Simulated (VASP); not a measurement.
# CsH (Pm-3m) in VASP: a series of runs

The runs below take CsH through single point, with PBE.

All numbers are computed with VASP 6.6.1; they aren't measurements. Logs are shortened: lines on timing, memory, paths and dates and some standing lists are left out, and cuts for length are marked.

### 1 The crystal as given

It takes space group Pm-3m (No. 221, cubic). Conventional cell: a = 3.818 Å, b = 3.818 Å, c = 3.818 Å, α = 90.00°, β = 90.00°, γ = 90.00°. Cs (site symmetry m-3m) has 8 H at 3.31 Å as nearest neighbours. Around H (site symmetry m-3m) lie 8 Cs at 3.31 Å.

The cell comes from a database or a generator and needn't be the stable form of this composition.

### 2 Single point, PBE

Contents of INCAR:

```
PREC = Accurate
ENCUT = 700
EDIFF = 1E-6
ISMEAR = -1
SIGMA = 0.1
LREAL = False
LASPH = True
NELM = 100
ALGO = Normal
ISIF = 2
LWAVE = False
LCHARG = False
GGA = PE
ADDGRID = False
```

Contents of KPOINTS:

```
regular mesh
0
Gamma
  4 4 4
```

Contents of POSCAR:

```
CsH
1.0
    3.8184085400      0.0000000000      0.0000000000
    0.0000000000      3.8184085400      0.0000000000
    0.0000000000      0.0000000000      3.8184085400
Cs H
1 1
Direct
    0.0000000000      0.0000000000      0.0000000000
    0.5000000000      0.5000000000      0.5000000000
```

Potentials or basis: VASP PAW PBE potentials, release 64 (Cs_sv, H).

Command:

```
> cat potpaw_PBE.64/Cs_sv/POTCAR potpaw_PBE.64/H/POTCAR > POTCAR
> mpirun -np 1 vasp_std > vasp.out
```

OUTCAR:

```text
PREC = Accurate
   ENCUT = 700
   EDIFF = 1E-6
   ISMEAR = -1
   LREAL = False
   LASPH = True
   NELM = 100
   ISIF = 2
   GGA = PE

 Found     10 irreducible k-points:

 Following reciprocal coordinates:
            Coordinates               Weight
  0.000000  0.000000  0.000000      1.000000
  0.250000  0.000000  0.000000      6.000000
  0.500000  0.000000  0.000000      3.000000
  0.250000  0.250000  0.000000     12.000000
  0.500000  0.250000  0.000000     12.000000
  0.500000  0.500000  0.000000      3.000000
   k-points           NKPTS =     10   k-points in BZ     NKDIM =     10   number of bands    NBANDS=      9
   number of dos      NEDOS =    301   number of ions     NIONS =      2
   total plane-waves  NPLWV =  46656
   dimension x,y,z NGX =    36 NGY =   36 NGZ =   36
   dimension x,y,z NGXF=    72 NGYF=   72 NGZF=   72
   ions per type =               1   1
   NGX,Y,Z   is equivalent  to a cutoff of  15.67, 15.67, 15.67 a.u.
   NGXF,Y,Z  is equivalent  to a cutoff of  31.35, 31.35, 31.35 a.u.
 SYSTEM =  unknown system
   PREC   = accura    normal or accurate (medium, high low for compatibility)
   ISTART =      0    job   : 0-new  1-cont  2-samecut
   ICHARG =      2    charge: 1-file 2-atom 10-const
   ISPIN  =      1    spin polarized calculation?
   LNONCOLLINEAR =      F non collinear calculations
   LSORBIT =      F    spin-orbit coupling
   LASPH  =      T    aspherical Exc in radial PAW
   ENCUT  =  700.0 eV  51.45 Ry    7.17 a.u.   8.24  8.24  8.24*2*pi/ulx,y,z
   NELM   =    100;   NELMIN=  2; NELMDL= -5     # of ELM steps
   EDIFF  = 0.1E-05   stopping-criterion for ELM
   LREAL  =      F    real-space projection
   EDIFFG = 0.1E-04   stopping-criterion for IOM
   NSW    =      0    number of steps for IOM
   IBRION =     -1    ionic relax: 0-MD 1-quasi-New 2-CG
   NFREE  =      0    steps in history (QN), initial steepest desc. (CG)
   ISIF   =      2    stress and relaxation
   ISYM   =      2    0-nonsym 1-usesym 2-fastsym
   POTIM  = 0.5000    time-step for ionic-motion
   TEBEG  =    0.0;   TEEND  =   0.0 temperature during run
   PSTRESS=    0.0 pullay stress
   NELECT =      10.0000    total number of electrons
   NUPDOWN=      -1.0000    fix difference up-down
   EMIN   =  10.00;   EMAX   =-10.00  energy-range for DOS
   EFERMI =   0.00;   METHOD = LEGACY
   ISMEAR =    -1;   SIGMA  =   0.10  broadening in eV -4-tet -1-fermi 0-gaus
   EFERMI_NEDOS =   21; number of points for ismear=-14 and -15
   IALGO  =     38    algorithm
   IMIX   =      4    mixing-type and parameters
     AMIX     =   0.40;   BMIX     =  1.00
     AMIX_MAG =   1.60;   BMIX_MAG =  1.00
  volume/ion in A,a.u.               =      27.84       187.85
  Fermi-wavevector in a.u.,A,eV,Ry     =   0.923689  1.745519 11.608509  0.853201
  Thomas-Fermi vector in A             =   2.049353
   LORBIT       =      0    0 simple, 1 ext, 2 COOP (PROOUT), +10 PAW based schemes
   GGA     = PE    functional components
   LHFCALC =     F    Hartree Fock is set to
   AEXX    =    0.0000 exact exchange contribution
   IVDW    =     0    specifies the selected vdW correction
   LEPSILON=     F    determine dielectric tensor
   LRPA    =     F    only Hartree local field effects (RPA)
 non-spin polarized calculation
  energy-cutoff  :      700.00
  volume of cell :       55.67
 maximum number of plane-waves:      2360
 NGX is ok and might be reduce to    36
   NGX = 17   NGY = 17   NGZ = 17

 number of electron      10.0000000 magnetization

 number of electron       9.9999998 magnetization

 Free energy of the ion-electron system (eV)
  ---------------------------------------------------
  ext. energy  EPLUGINS =         0.00000000
  ---------------------------------------------------
  free energy    TOTEN  =        -4.44353184 eV

  energy without entropy =       -4.44353144  energy(sigma->0) =       -4.44353164

 E-fermi :   1.9644     XC(G=0):  -7.9412

 val. band max:        0.7096876949   @ k =   0.5000   0.5000   0.5000
 cond. band min:       3.3424565623   @ k =   0.5000   0.0000   0.0000
 fundamental gap:      2.6327688673
 Fermi energy:         1.9644392375

 k-point     1 :       0.0000    0.0000    0.0000
  band No.  band energies     occupation
      1     -21.1335      2.00000
      2      -7.2118      2.00000
      3      -7.2118      2.00000
      4      -7.2118      2.00000
      5      -1.2718      2.00000
      6       4.0518      0.00000
      7       4.0518      0.00000
      8       7.8492      0.00000
      9      10.0906      0.00000

 k-point     2 :       0.2500    0.0000    0.0000
  band No.  band energies     occupation
      1     -21.0573      2.00000
      2      -8.0416      2.00000
      3      -7.1362      2.00000
      4      -7.1362      2.00000
      5      -0.4870      2.00000
      6       4.3942      0.00000
      7       4.4791      0.00000
      8       7.6572      0.00000
      9       7.8501      0.00000

 k-point     3 :       0.5000    0.0000    0.0000
  band No.  band energies     occupation
      1     -20.9783      2.00000
      2      -8.7159      2.00000
      3      -7.0581      2.00000
      4      -7.0581      2.00000
      5       0.4477      2.00000
      6       3.3425      0.00000
      7       4.8326      0.00000
      8       6.7868      0.00000
      9       6.7868      0.00000

 k-point     4 :       0.2500    0.2500    0.0000
  band No.  band energies     occupation
      1     -20.9828      2.00000
      2      -7.9720      2.00000
      3      -7.8639      2.00000
      4      -7.0639      2.00000
      5      -0.1719      2.00000
      6       4.3353      0.00000
      7       6.0022      0.00000
      8       6.5607      0.00000
      9       8.0496      0.00000

 k-point     5 :       0.5000    0.2500    0.0000
  band No.  band energies     occupation
      1     -20.9059      2.00000
      2      -8.5673      2.00000
      3      -7.7877      2.00000
      4      -6.9893      2.00000
      5      -0.0283      2.00000
      6       4.3087      0.00000
      7       6.2631      0.00000
      8       6.2815      0.00000
      9       7.1759      0.00000

 k-point     6 :       0.5000    0.5000    0.0000
  band No.  band energies     occupation
      1     -20.8310      2.00000
      2      -8.4059      2.00000
      3      -8.4059      2.00000
      4      -6.9185      2.00000
      5      -0.5400      2.00000
      6       5.1228      0.00000
      7       6.9997      0.00000
      8       7.5406      0.00000
      9       7.5406      0.00000

 [... further k-points ...]

------------------------ aborting loop because EDIFF is reached ----------------------------------------

  FORCE on cell =-STRESS in cart. coord.  units (eV):
  Direction    XX          YY          ZZ          XY          YZ          ZX
  --------------------------------------------------------------------------------------
  -------------------------------------------------------------------------------------
  Total        0.1614194      0.1614194      0.1614194      0.0000000      0.0000000     -0.0000000
  in kB        4.6453571      4.6453571      4.6453571      0.0000000      0.0000000     -0.0000000
  external PRESSURE =       4.6453571 kB  Pullay stress =       0.0000000 kB

 VOLUME and BASIS-vectors are now :
 -----------------------------------------------------------------------------
  energy-cutoff  :      700.00
  volume of cell :       55.67
      direct lattice vectors                 reciprocal lattice vectors
     3.818408540  0.000000000  0.000000000     0.261889211  0.000000000  0.000000000
     0.000000000  3.818408540  0.000000000     0.000000000  0.261889211  0.000000000
     0.000000000  0.000000000  3.818408540     0.000000000  0.000000000  0.261889211

 POSITION                                       TOTAL-FORCE (eV/Angst)
 -----------------------------------------------------------------------------------
      0.00000      0.00000      0.00000         0.000000      0.000000      0.000000
      1.90920      1.90920      1.90920         0.000000      0.000000      0.000000
 -----------------------------------------------------------------------------------
    total drift:                                0.000000      0.000000      0.000000

  FREE ENERGIE OF THE ION-ELECTRON SYSTEM (eV)
  ---------------------------------------------------
  free  energy   TOTEN  =        -4.4435318423 eV

  energy  without entropy=       -4.4435314380  energy(sigma->0) =       -4.44353164
```

It took 7.6 s on 1 thread of Intel Xeon Platinum 8259CL at 2.50GHz (Skylake/Cascade Lake), shared host; peak memory 0.2 GiB.

These settings aren't checked as converged: the numbers below hold their error.

Results:

```
Free energy            : -4.4435 eV
Pressure               : 0.5 GPa
Band gap on the k mesh : 2.63 eV, indirect (least direct gap 2.72 eV)
```

Caveat: spin-orbit coupling is left out, which moves the levels of the heavy elements.

### 3 Single point, PBE

Changes to INCAR since step 2:

```diff
@@ -1,3 +1,3 @@
 PREC = Accurate
-ENCUT = 700
+ENCUT = 900
 EDIFF = 1E-6
```

KPOINTS is that of step 2.

POSCAR is that of step 2.

Potentials or basis: VASP PAW PBE potentials, release 64 (Cs_sv, H).

Command:

```
> cat potpaw_PBE.64/Cs_sv/POTCAR potpaw_PBE.64/H/POTCAR > POTCAR
> mpirun -np 1 vasp_std > vasp.out
```

OUTCAR:

```text
PREC = Accurate
   ENCUT = 900
   EDIFF = 1E-6
   ISMEAR = -1
   LREAL = False
   LASPH = True
   NELM = 100
   ISIF = 2
   GGA = PE

 Found     10 irreducible k-points:

 Following reciprocal coordinates:
            Coordinates               Weight
  0.000000  0.000000  0.000000      1.000000
  0.250000  0.000000  0.000000      6.000000
  0.500000  0.000000  0.000000      3.000000
  0.250000  0.250000  0.000000     12.000000
  0.500000  0.250000  0.000000     12.000000
  0.500000  0.500000  0.000000      3.000000
   k-points           NKPTS =     10   k-points in BZ     NKDIM =     10   number of bands    NBANDS=      9
   number of dos      NEDOS =    301   number of ions     NIONS =      2
   total plane-waves  NPLWV =  64000
   dimension x,y,z NGX =    40 NGY =   40 NGZ =   40
   dimension x,y,z NGXF=    80 NGYF=   80 NGZF=   80
   ions per type =               1   1
   NGX,Y,Z   is equivalent  to a cutoff of  17.42, 17.42, 17.42 a.u.
   NGXF,Y,Z  is equivalent  to a cutoff of  34.83, 34.83, 34.83 a.u.
 SYSTEM =  unknown system
   PREC   = accura    normal or accurate (medium, high low for compatibility)
   ISTART =      0    job   : 0-new  1-cont  2-samecut
   ICHARG =      2    charge: 1-file 2-atom 10-const
   ISPIN  =      1    spin polarized calculation?
   LNONCOLLINEAR =      F non collinear calculations
   LSORBIT =      F    spin-orbit coupling
[... 64 lines left out ...]
      4      -7.2118      2.00000
      5      -1.2720      2.00000
      6       4.0518      0.00000
      7       4.0518      0.00000
      8       7.8491      0.00000
      9      10.0906      0.00000
[... 49 lines left out ...]
 k-point     6 :       0.5000    0.5000    0.0000
  band No.  band energies     occupation
      1     -20.8312      2.00000
      2      -8.4058      2.00000
      3      -8.4058      2.00000
      4      -6.9184      2.00000
      5      -0.5402      2.00000
      6       5.1228      0.00000
      7       6.9996      0.00000
      8       7.5406      0.00000
      9       7.5406      0.00000

 [... further k-points ...]

------------------------ aborting loop because EDIFF is reached ----------------------------------------

  FORCE on cell =-STRESS in cart. coord.  units (eV):
  Direction    XX          YY          ZZ          XY          YZ          ZX
  --------------------------------------------------------------------------------------
  -------------------------------------------------------------------------------------
  Total        0.1604059      0.1604059      0.1604059      0.0000000     -0.0000000     -0.0000000
  in kB        4.6161894      4.6161894      4.6161894      0.0000000     -0.0000000     -0.0000000
  external PRESSURE =       4.6161894 kB  Pullay stress =       0.0000000 kB

 VOLUME and BASIS-vectors are now :
 -----------------------------------------------------------------------------
  energy-cutoff  :      900.00
  volume of cell :       55.67
      direct lattice vectors                 reciprocal lattice vectors
     3.818408540  0.000000000  0.000000000     0.261889211  0.000000000  0.000000000
     0.000000000  3.818408540  0.000000000     0.000000000  0.261889211  0.000000000
     0.000000000  0.000000000  3.818408540     0.000000000  0.000000000  0.261889211

 POSITION                                       TOTAL-FORCE (eV/Angst)
 -----------------------------------------------------------------------------------
      0.00000      0.00000      0.00000         0.000000      0.000000      0.000000
      1.90920      1.90920      1.90920         0.000000      0.000000      0.000000
 -----------------------------------------------------------------------------------
    total drift:                                0.000000      0.000000      0.000000

  FREE ENERGIE OF THE ION-ELECTRON SYSTEM (eV)
  ---------------------------------------------------
  free  energy   TOTEN  =        -4.4433309027 eV

  energy  without entropy=       -4.4433304986  energy(sigma->0) =       -4.44333070
```

stdout:

```text
POSCAR found type information on POSCAR CsH
 POSCAR found :  2 types and       2 ions
 scaLAPACK will be used
 LDA part: xc-table for (Slater+PW92), standard interpolation
 POSCAR, INCAR and KPOINTS ok, starting setup
 FFT: planning ... GRIDC
 FFT: planning ... GRID_SOFT
 FFT: planning ... GRID
 WAVECAR not read
 entering main loop
```

Wall time 10 s (1 thread of Intel Xeon Platinum 8259CL at 2.50GHz (Skylake/Cascade Lake), shared host); peak memory 0.23 GiB.

These settings aren't checked as converged: the numbers below hold their error.

What came out:

* Free energy: -4.4433 eV
* Pressure: 0.5 GPa
* Band gap on the k mesh: 2.63 eV, indirect (least direct gap 2.72 eV)

Caveat: spin-orbit coupling is left out, which moves the levels of the heavy elements.

### 4 The reference run

An earlier run on the cell as given: functional PBE; potentials or basis VASP PAW PBE potentials, release 64 (Cs_sv, H); cutoff 520 eV; k mesh 7 × 7 × 7; occupations fermi-dirac, width 0.05 eV; no spin polarisation.

- Pressure: 0.4 GPa
- Band gap on the k mesh: 3.05 eV, indirect (least direct gap 3.17 eV)
